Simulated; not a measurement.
# Th (Im-3m): a series of runs

The runs below take Th through single point, relaxation of cell and atoms, with PBE, BLYP.

All numbers are computed with an electronic-structure code; they aren't measurements. Logs are shortened: lines on timing, memory, paths and dates and some standing lists are left out, and cuts for length are marked.

## Step 1: The structure

Symmetry: Im-3m, No. 229, cubic system. Conventional cell: a = 4.110 Å, b = 4.110 Å, c = 4.110 Å, α = 90.00°, β = 90.00°, γ = 90.00°. Th (site symmetry m-3m) is surrounded by 8 Th at 3.56 Å.

This isn't the form of Th at room conditions, which is fcc.

## Step 2: Single point, PBE (strained by +2 %)

File input.yaml:

```yaml
crystal:
  lattice:
    - [-2.03445, 2.03445, 2.055]
    - [2.03445, -2.03445, 2.055]
    - [2.07555, 2.07555, -2.055]
  atoms:
    - { symbol: Th, position: [0.0, 0.0, 0.0] }
hamiltonian:
  xc: pbe
  pseudopotentials: { kind: paw }
kpoints:
  mp_grid: { grid: [9, 9, 9] }
scf:
  occupations: { method: fermi_dirac, width: 0.05 }
output:
  forces: true
  stress: true
  eigenvalues: true
```

Potentials or basis: built-in PAW.

Run with:

```sh
$ dft run input.yaml --threads 2 --pin off --max-ram 5632MiB --backend cpu --events-out ev --progress --plain --runs-dir out
```

Log:

```text
Warning: RAYON_NUM_THREADS=2 ignored (pool sized by the plan → 2); use --threads N
Engine: dft, aarch64-unknown-linux-gnu
Pseudopotentials: kind: paw
Pseudopotential: Th, paw, valence charge 12, recommended cutoff 420 eV (normal), Th.paw
Functional definition: PBE
  parameter kappa = 0.804
  parameter beta = 0.06672455060314922
  exchange = pbe_x(kappa = kappa, mu = beta*pi^2/3)
  correlation = pbe_c(beta = beta)
Crystal: 1 atoms, lattice volume = 34.710 Å³
Basis set: ecut = 420 eV, 675 PW (Γ), exchange–correlation on 48×48×48 points (8 copies of the dense FFT grid, shifted against one another)
Bands: 10, of which v1, the nominal top of the filled ones, is band 6 counted from 1 (5 counted from 0)
Symmetry: 8 space group operations
Space group: Fmmm (ITA 69), of the structure as read, at distance tolerance 3.3e-5 Å
k-points: 125 of 729
Non-local potential: Th, projectors of the file, l = 0: 3, l = 1: 2, l = 2: 2, l = 3: 3
PAW form: soft (Blöchl's): semilocal exchange-correlation on the pseudo side does not see the compensation charge
PAW one-centre angular grid: Th, 590 points (default); XC on 64 Gauss nodes
Initial density: superposition of atomic densities (neutral atoms: chi_scale 0, normalization atom), corrected by the library's trained network
Initial wavefunctions: pseudopotential atomic-orbital guess
Functional: x = pbe(κ = 0.804, μ = 0.2195149727645171), c = pbe(β = 0.06672455060314922)
SCF iter   1: F=—  HF=-13233.480092 eV  |F-HF|=—  |Δ(HF+E_count)|=         —  Δρ=2.82e-3  dr2=1.09e-3  ethr=1.77e-3  ⟨swp⟩=4.2  Hψ=6537  notcnv=0
preconditioner: auto → Kerker (q_TF=auto, 2.286 Å⁻¹)  [metal: Δε(μ)=0.022 eV  Ē_g=12.408 eV  σ=0.050 eV  W_gap=0.11  n_scr=12 (ndim 8)  ℏωp=19.9 eV  f_vac=0.000  D(μ)=2.69/eV (n_scr^D=30)]
SCF iter   2: F=—  HF=-13233.480820 eV  |F-HF|=—  |Δ(HF+E_count)|=   7.28e-4  Δρ=1.61e-3  dr2=3.57e-4  ethr=9.07e-6  ⟨swp⟩=2.1  Hψ=2990  notcnv=0
SCF iter   3: F=—  HF=-13233.481013 eV  |F-HF|=—  |Δ(HF+E_count)|=   1.93e-4  Δρ=1.61e-4  dr2=7.09e-6  ethr=2.97e-6  ⟨swp⟩=2.4  Hψ=1798  notcnv=0
SCF iter   4: F=—  HF=-13233.481016 eV  |F-HF|=—  |Δ(HF+E_count)|=   2.54e-6  Δρ=4.30e-5  dr2=5.26e-7  ethr=5.90e-8  ⟨swp⟩=2.7  Hψ=2019  notcnv=0
iter 5 did not close the SCF: its close was put off for the readings that it lacked (scf_convergence_deferred on its scf_iter line)
SCF iter   5: F=-13233.481016 eV  HF=-13233.481016 eV  |F-HF|=5.19e-9  |Δ(HF+E_count)|=   5.58e-8  Δρ=1.03e-5  dr2=2.15e-8  ethr=4.38e-9  ⟨swp⟩=2.0  Hψ=1925  notcnv=0
SCF iter   6: F=-13233.481016 eV  HF=-13233.481016 eV  |F-HF|=4.46e-10  |Δ(HF+E_count)|=   1.09e-8  Δρ=2.00e-6  dr2=7.82e-10  ethr=1.79e-10  ⟨swp⟩=2.1  Hψ=4622  notcnv=0
SCF 1 converged in 6 iterations: F = -13233.481016 eV  dr2 = 7.82e-10
SCF converged after 6 iterations
Free energy (F): -13233.481016 eV
Harris-Foulkes:  -13233.481016 eV  (|F-HF|=4.46e-10)
Internal energy: -13233.459894 eV  (E = F + TS)
E sigma→0 (E₀):  -13233.470455 eV
Entropy (-TS):   -0.021122 eV (-21.122 meV/atom)
Fermi energy:    14.336969 eV
--- Per-component energies (eV) ---
  E_band       = -16.137900
  E_kinetic    = 223.265958
  E_local      = -345.637516  (includes V_loc(G=0)·N_el)
  E_nonlocal   = 157.394231
  E_hartree    = 85.475865
  E_xc         = -387.812795
  E_vxc        = -176.350680  (∫ρ·V_xc dr)
  E_paw        = -12048.131974  (= ΣΔE_a)
  E_vpaw       = -45.761865  (= ΣTr[D̂ρ^β])
  E_aug_tail   = -0.000000  (compensation charges beyond the density's cutoff)
  E_ewald      = -918.013664
  E_smearing   = -0.021122  (= −TS)
  E_closure    = 0.000000  (closes the sum)
  Σ components = -13233.481016   (vs F -13233.481016, Δ=0.00e0)
--- Forces (eV/Å), atoms counted from 1 ---
  atom   1  Th    -0.00000000     0.00000000     0.00000000
  max |Σ_I F_I| component: 2.47e-32 eV/Å
--- Stress (GPa, compression-positive) ---
       -3.456778      -0.326762       0.000000
       -0.326762      -3.456778      -0.000000
        0.000000      -0.000000      -3.466986
  P = ⅓ Tr σ = -3.4602 GPa (-34.602 kbar)
--- Band table (eV; the first three rows and the last of 125) ---
  k-point 0: bands = ["-25.2823", "-2.2469", "-2.2143", "-2.1840", "9.7042", "15.4331", "15.4335", "15.4350", "15.4903", "15.6191"]
  k-point 1: bands = ["-25.2632", "-2.5033", "-2.2844", "-2.1887", "10.1935", "14.8091", "14.8444", "15.4202", "15.8861", "16.0240"]
  k-point 2: bands = ["-25.2144", "-3.0918", "-2.4564", "-2.2010", "11.2343", "14.2765", "14.3991", "15.4090", "16.0815", "16.3468"]
  k-point 124: bands = ["-24.9816", "-3.5579", "-3.4745", "-3.4355", "11.8336", "11.9796", "15.7560", "16.1043", "16.1462", "16.1776"]
```

Run time: 1.4 s. Hardware: 2 threads of Arm Neoverse V1, shared host; peak memory 0.33 GiB.

Results:

| Quantity | Value |
| --- | --- |
| Free energy | -13233.4810 eV |
| Pressure | -3.5 GPa |
| Band gap on the k mesh | none (metal or under the smearing width) |

Caveat: spin-orbit coupling is left out, which moves the levels of the heavy elements.

## Step 3: Single point, PBE (strained by +4 %)

input.yaml: that of step 2 with these lines changed.

```diff
@@ -2,5 +2,5 @@
   lattice:
-    - [-2.03445, 2.03445, 2.055]
-    - [2.03445, -2.03445, 2.055]
-    - [2.07555, 2.07555, -2.055]
+    - [-2.0139, 2.0139, 2.055]
+    - [2.0139, -2.0139, 2.055]
+    - [2.0961, 2.0961, -2.055]
   atoms:
```

Potentials or basis: built-in PAW.

Run with:

```sh
$ dft run input.yaml --threads 2 --pin off --max-ram 5632MiB --backend cpu --events-out ev --progress --plain --runs-dir out
```

Log:

```text
Warning: RAYON_NUM_THREADS=2 ignored (pool sized by the plan → 2); use --threads N
[... 8 set-up lines as earlier in the session ...]
Crystal: 1 atoms, lattice volume = 34.699 Å³
Basis set: ecut = 420 eV, 671 PW (Γ), exchange–correlation on 48×48×50 points (8 copies of the dense FFT grid, shifted against one another)
Bands: 10, of which v1, the nominal top of the filled ones, is band 6 counted from 1 (5 counted from 0)
[... 2 set-up lines as earlier in the session ...]
k-points: 125 of 729
[... 6 set-up lines as earlier in the session ...]
SCF iter   1: F=—  HF=-13233.478261 eV  |F-HF|=—  |Δ(HF+E_count)|=         —  Δρ=2.93e-3  dr2=1.50e-3  ethr=1.77e-3  ⟨swp⟩=4.2  Hψ=6544  notcnv=0
preconditioner: auto → Kerker (q_TF=auto, 2.286 Å⁻¹)  [metal: Δε(μ)=0.004 eV  Ē_g=12.336 eV  σ=0.050 eV  W_gap=0.02  n_scr=12 (ndim 8)  ℏωp=19.9 eV  f_vac=0.000  D(μ)=2.52/eV (n_scr^D=18)]
SCF iter   2: F=—  HF=-13233.478878 eV  |F-HF|=—  |Δ(HF+E_count)|=   6.17e-4  Δρ=1.65e-3  dr2=4.68e-4  ethr=1.25e-5  ⟨swp⟩=2.6  Hψ=2925  notcnv=0
SCF iter   3: F=—  HF=-13233.479036 eV  |F-HF|=—  |Δ(HF+E_count)|=   1.58e-4  Δρ=1.82e-4  dr2=9.25e-6  ethr=3.90e-6  ⟨swp⟩=2.4  Hψ=1811  notcnv=0
SCF iter   4: F=—  HF=-13233.479038 eV  |F-HF|=—  |Δ(HF+E_count)|=   2.38e-6  Δρ=4.45e-5  dr2=5.48e-7  ethr=7.71e-8  ⟨swp⟩=2.6  Hψ=2014  notcnv=0
iter 5 did not close the SCF: its close was put off for the readings that it lacked (scf_convergence_deferred on its scf_iter line)
SCF iter   5: F=-13233.479038 eV  HF=-13233.479038 eV  |F-HF|=7.25e-9  |Δ(HF+E_count)|=   5.36e-8  Δρ=1.02e-5  dr2=2.24e-8  ethr=4.56e-9  ⟨swp⟩=2.0  Hψ=2000  notcnv=0
SCF iter   6: F=-13233.479038 eV  HF=-13233.479038 eV  |F-HF|=4.20e-10  |Δ(HF+E_count)|=   1.11e-8  Δρ=2.01e-6  dr2=9.93e-10  ethr=1.87e-10  ⟨swp⟩=2.5  Hψ=4508  notcnv=0
SCF 1 converged in 6 iterations: F = -13233.479038 eV  dr2 = 9.93e-10
SCF converged after 6 iterations
Free energy (F): -13233.479038 eV
Harris-Foulkes:  -13233.479038 eV  (|F-HF|=4.20e-10)
Internal energy: -13233.458864 eV  (E = F + TS)
E sigma→0 (E₀):  -13233.468951 eV
Entropy (-TS):   -0.020175 eV (-20.175 meV/atom)
Fermi energy:    14.339106 eV
--- Per-component energies (eV) ---
  E_band       = -16.104162
  E_kinetic    = 223.281697
  E_local      = -345.725178  (includes V_loc(G=0)·N_el)
  E_nonlocal   = 157.400430
  E_hartree    = 85.531210
  E_xc         = -387.818419
  E_vxc        = -176.359305  (∫ρ·V_xc dr)
  E_paw        = -12048.135559  (= ΣΔE_a)
  E_vpaw       = -45.764538  (= ΣTr[D̂ρ^β])
  E_aug_tail   = -0.000000  (compensation charges beyond the density's cutoff)
  E_ewald      = -917.993045
  E_smearing   = -0.020175  (= −TS)
  E_closure    = 0.000000  (closes the sum)
  Σ components = -13233.479038   (vs F -13233.479038, Δ=0.00e0)
--- Forces (eV/Å), atoms counted from 1 ---
  atom   1  Th     0.00000000    -0.00000000     0.00000000
  max |Σ_I F_I| component: 3.94e-31 eV/Å
--- Stress (GPa, compression-positive) ---
       -3.424773      -0.699313       0.000000
       -0.699313      -3.424773      -0.000000
        0.000000      -0.000000      -3.423971
  P = ⅓ Tr σ = -3.4245 GPa (-34.245 kbar)
--- Band table (eV; the first three rows and the last of 125) ---
  k-point 0: bands = ["-25.2800", "-2.2748", "-2.2070", "-2.1480", "9.7103", "15.3554", "15.4356", "15.4357", "15.4403", "15.5897"]
  k-point 1: bands = ["-25.2622", "-2.5220", "-2.2715", "-2.1540", "10.1886", "14.7838", "14.7862", "15.4294", "15.9595", "16.0061"]
  k-point 2: bands = ["-25.2166", "-3.0908", "-2.4304", "-2.1693", "11.2095", "14.2266", "14.3891", "15.4241", "16.1566", "16.3886"]
  k-point 124: bands = ["-24.9767", "-3.6093", "-3.4763", "-3.3795", "11.8342", "11.9855", "15.7584", "16.0701", "16.1522", "16.2157"]
```

It took 1.4 s on 2 threads of Arm Neoverse V1, shared host; peak memory 0.33 GiB.

What came out:

- Free energy: -13233.4790 eV
- Pressure: -3.4 GPa
- Band gap on the k mesh: none (metal or under the smearing width)

Caveat: spin-orbit coupling is left out, which moves the levels of the heavy elements.

## Step 4: Relaxation of cell and atoms, BLYP

File input.yaml:

```yaml
crystal:
  lattice:
    - [-2.055, 2.055, 2.055]
    - [2.055, -2.055, 2.055]
    - [2.055, 2.055, -2.055]
  atoms:
    - { symbol: Th, position: [0.0, 0.0, 0.0] }
hamiltonian:
  xc: blyp
  pseudopotentials: { kind: paw }
kpoints:
  mp_grid: { grid: [9, 9, 9] }
scf:
  occupations: { method: fermi_dirac, width: 0.05 }
output:
  forces: true
  stress: true
  eigenvalues: true
relax:
  f_tol: 0.01
  max_steps: 40
  cell: { stress_tol: 0.05 }
```

Run with:

```sh
$ dft run input.yaml --threads 2 --pin off --max-ram 5632MiB --backend cpu --events-out ev --progress --plain --runs-dir out
```

Run time: 2 s. Hardware: 2 threads of Arm Neoverse V2, shared host; peak memory 0.3 GiB.

Results (log left out):

- Free energy: -13265.2241 eV
- Relaxed volume: 35.02 Å³/atom
- Relaxed cell: a = 3.570 Å, b = 3.570 Å, c = 3.570 Å, α = 109.47°, β = 109.47°, γ = 109.47°
- Space group after relaxing (to 0.05 Å): Im-3m (No. 229)
- Energy gained by relaxing: 0.4 meV/atom
- Ionic steps: 4
- Pressure after relaxing: 0.0 GPa
- Band gap on the k mesh: none (metal or under the smearing width)

Step by step:
```tsv
step	energy change (eV)	largest force (eV/Å)	volume (Å³)
1	0.0000	0.0000	34.71
2	-0.0004	0.0000	35.08
3	-0.0004	0.0000	35.02
4	-0.0004	0.0000	35.02
```

Final structure:
```yaml
crystal:
  lattice:
    - [-2.06111, 2.06111, 2.06111]
    - [2.06111, -2.06111, 2.06111]
    - [2.06111, 2.06111, -2.06111]
  atoms:
    - { symbol: Th, position: [0.00000, 0.00000, 0.00000] }
```

Levels at points of the mesh, in eV from the Fermi level:
```
           k point  band 2  band 3  band 4  band 5  band 6  band 7  band 8  band 9  band 10
(0.00, 0.00, 0.00)  -16.74  -16.74  -16.74   -4.52    1.03    1.03    1.03    1.22     1.22
```

Caveat: the plane-wave basis is chosen anew once the cell has moved, so the energies of steps on either side of that aren't comparable; spin-orbit coupling is left out, which moves the levels of the heavy elements; the PAW data sets come from PBE, with cores solved anew for the run's functional, which leaves a small shift of forces and pressure.

## Step 5: The runs side by side

```tsv
task	level	cell	gap on the mesh (eV)	pressure (GPa)
single point	PBE	strained by +2 %	none	-3.5
single point	PBE	strained by +4 %	none	-3.4
relaxation of cell and atoms	BLYP	relaxed	none	0.0
```

Alike in all rows: potentials or basis built-in PAW; no spin polarisation; k mesh 9 × 9 × 9; cutoff (eV) 420; smearing fermi-dirac 0.05 eV.

Caveats: spin-orbit coupling is left out, which moves the levels of the heavy elements; the plane-wave basis is chosen anew once the cell has moved, so the energies of steps on either side of that aren't comparable (some runs); the PAW data sets come from PBE, with cores solved anew for the run's functional, which leaves a small shift of forces and pressure (some runs).

Absolute energies hang on the potentials; compare differences alone.
